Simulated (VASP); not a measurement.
# NaHF2 (R-3m) in VASP: notebook, part 2 of 2

VASP 6.6.1. Earlier steps stand in the parts before.

### 3 Electric field gradients, PBE

Input file INCAR:

```
PREC     = Accurate       # precision mode
ENCUT    = 520            # plane-wave cutoff, eV
EDIFF    = 1E-8           # SCF threshold, eV
ISMEAR   = -1             # smearing method
SIGMA    = 0.03           # smearing width, eV
LREAL    = F              # projectors in reciprocal space
LASPH    = T              # aspherical terms in the spheres
NELM     = 100            # most SCF steps
ALGO     = Normal         # electronic algorithm
ISIF     = 2              # what is computed and relaxed
LWAVE    = F              # write WAVECAR
LCHARG   = F              # write CHGCAR
GGA      = PE             # functional
LEFG     = T            
NBANDS   = 19             # bands
```

Input file KPOINTS:

```
regular mesh
0
Gamma
  8 8 8
```

Input file POSCAR:

```
NaHF2
1.0
    1.7284452171      0.9979183114      4.6388706988
   -1.7284452171      0.9979183114      4.6388706988
    0.0000000000     -1.9958366228      4.6388706988
Na H F
1 1 2
Direct
    0.0000000000      0.0000000000      0.0000000000
    0.5000000000      0.5000000000      0.5000000000
    0.4100000000      0.4100000000      0.4100000000
    0.5900000000      0.5900000000      0.5900000000
```

Potentials or basis: VASP PAW PBE potentials, release 64 (Na_pv, H, F).

The run is started by

```console
$ cat potpaw_PBE.64/Na_pv/POTCAR potpaw_PBE.64/H/POTCAR potpaw_PBE.64/F/POTCAR > POTCAR
$ mpirun -np 1 vasp_std > vasp.out
```

OUTCAR:

```text
PREC = Accurate
   ENCUT = 520
   EDIFF = 1E-8
   ISMEAR = -1
   LREAL = F
   LASPH = T
   NELM = 100
   ISIF = 2
   GGA = PE

 ion  position               nearest neighbor table
   1  0.000  0.000  0.000-   4 2.26   4 2.26   3 2.26   3 2.26   4 2.26   3 2.26
   2  0.500  0.500  0.500-   3 1.25   4 1.25
   3  0.410  0.410  0.410-   2 1.25   1 2.26   1 2.26   1 2.26
   4  0.590  0.590  0.590-   2 1.25   1 2.26   1 2.26   1 2.26

  LATTYP: Found a trigonal (rhomboedric) cell.
 ALAT       =     5.0499985332
 COS(alpha) =     0.7657073146

  Lattice vectors:
[... 757 lines left out ...]
 ion       V_xx      V_yy      V_zz      V_xy      V_xz      V_yz
---------------------------------------------------------------------
   1      -4.652    -4.652     9.303    -0.000    -0.000    -0.000
   2       0.737     0.737    -1.473    -0.000     0.000    -0.000
   3     -62.494   -62.494   124.989    -0.000     0.000    -0.000
   4     -62.494   -62.494   124.989     0.000    -0.000    -0.000
---------------------------------------------------------------------

 Electric field gradients after diagonalization (V/A^2)
 (convention: |V_zz| > |V_xx| > |V_yy|)
----------------------------------------------------------------------
 ion       V_xx      V_yy      V_zz     asymmetry (V_yy - V_xx)/ V_zz
----------------------------------------------------------------------
   1      -4.652    -4.652     9.303       0.000
   2       0.737     0.737    -1.473       0.000
   3     -62.494   -62.494   124.989       0.000
   4     -62.494   -62.494   124.989       0.000
----------------------------------------------------------------------

           NMR quadrupolar parameters

 Cq : quadrupolar parameter    Cq=e*Q*V_zz/h
 eta: asymmetry parameters     (V_yy - V_xx)/ V_zz
 Q  : nuclear electric quadrupole moment in mb (millibarn)
----------------------------------------------------------------------
 ion       Cq(MHz)       eta       Q (mb)
----------------------------------------------------------------------
   1       0.022       0.000       1.000
   2      -0.004       0.000       1.000
   3       0.302       0.000       1.000
   4       0.302       0.000       1.000
----------------------------------------------------------------------
```

OSZICAR:

```text
N       E                     dE             d eps       ncg     rms          rms(c)
DAV:   1     0.197858450084E+03    0.19786E+03   -0.12138E+04  2508   0.128E+03
DAV:   2    -0.376468336850E+01   -0.20162E+03   -0.19205E+03  2625   0.368E+02
DAV:   3    -0.182426531712E+02   -0.14478E+02   -0.14419E+02  2937   0.963E+01
DAV:   4    -0.184303142534E+02   -0.18766E+00   -0.18758E+00  2840   0.118E+01
DAV:   5    -0.184328004106E+02   -0.24862E-02   -0.24861E-02  2719   0.133E+00    0.693E+00
DAV:   6    -0.170834920592E+02    0.13493E+01   -0.37362E+00  2727   0.156E+01    0.235E+00
DAV:   7    -0.170659845300E+02    0.17508E-01   -0.80996E-02  2608   0.224E+00    0.143E+00
DAV:   8    -0.170696855351E+02   -0.37010E-02   -0.48023E-02  2626   0.232E+00    0.181E-01
DAV:   9    -0.170712360164E+02   -0.15505E-02   -0.46012E-03  2714   0.587E-01    0.935E-02
DAV:  10    -0.170719038252E+02   -0.66781E-03   -0.50423E-04  2532   0.220E-01    0.211E-02
DAV:  11    -0.170719467510E+02   -0.42926E-04   -0.10100E-04  2738   0.102E-01    0.148E-02
DAV:  12    -0.170719577481E+02   -0.10997E-04   -0.17188E-05  2584   0.421E-02    0.615E-03
DAV:  13    -0.170719576623E+02    0.85846E-07   -0.16975E-06  2941   0.119E-02    0.114E-03
DAV:  14    -0.170719577759E+02   -0.11361E-06   -0.15394E-07  2542   0.347E-03    0.396E-04
DAV:  15    -0.170719577856E+02   -0.97189E-08   -0.53960E-09  2524   0.885E-04
   1 F= -.17071958E+02 E0= -.17071958E+02  d E =-.641029E-12
```

stdout:

```text
POSCAR found type information on POSCAR NaH F
 POSCAR found :  3 types and       4 ions
 scaLAPACK will be used
 LDA part: xc-table for (Slater+PW92), standard interpolation
 POSCAR, INCAR and KPOINTS ok, starting setup
 FFT: planning ... GRIDC
 FFT: planning ... GRID_SOFT
 FFT: planning ... GRID
 WAVECAR not read
 entering main loop
ion   1

ion   2

ion   3

ion   4
```

It took 61 s on 1 thread of Intel Xeon 6975P-C (Granite Rapids), shared host; peak memory 0.25 GiB.

What came out:

```yaml
Free_energy: -17.0720 eV
Pressure: -2.5 GPa
Largest_force: 2.312 eV/Å
Band_gap_on_the_k_mesh: 6.65 eV, indirect (least direct gap 6.93 eV)
```

Forces on the atoms (eV/Å):
```
Na   0.000  0.000  0.000
H    0.000  0.000  0.000
F    0.000  0.000  2.312
F    0.000  0.000 -2.312
```

Electric field gradients, principal values (V/Å²):
```
atom      Vxx      Vyy      Vzz
1 Na   -4.652   -4.652    9.303
 2 H    0.737    0.737   -1.473
 3 F  -62.494  -62.494  124.989
 4 F  -62.494  -62.494  124.989
```

Caveat: forces of over 1 eV/Å show positions far from the minimum, so gaps and moduli don't describe the material at rest. A k mesh can miss the band edges.
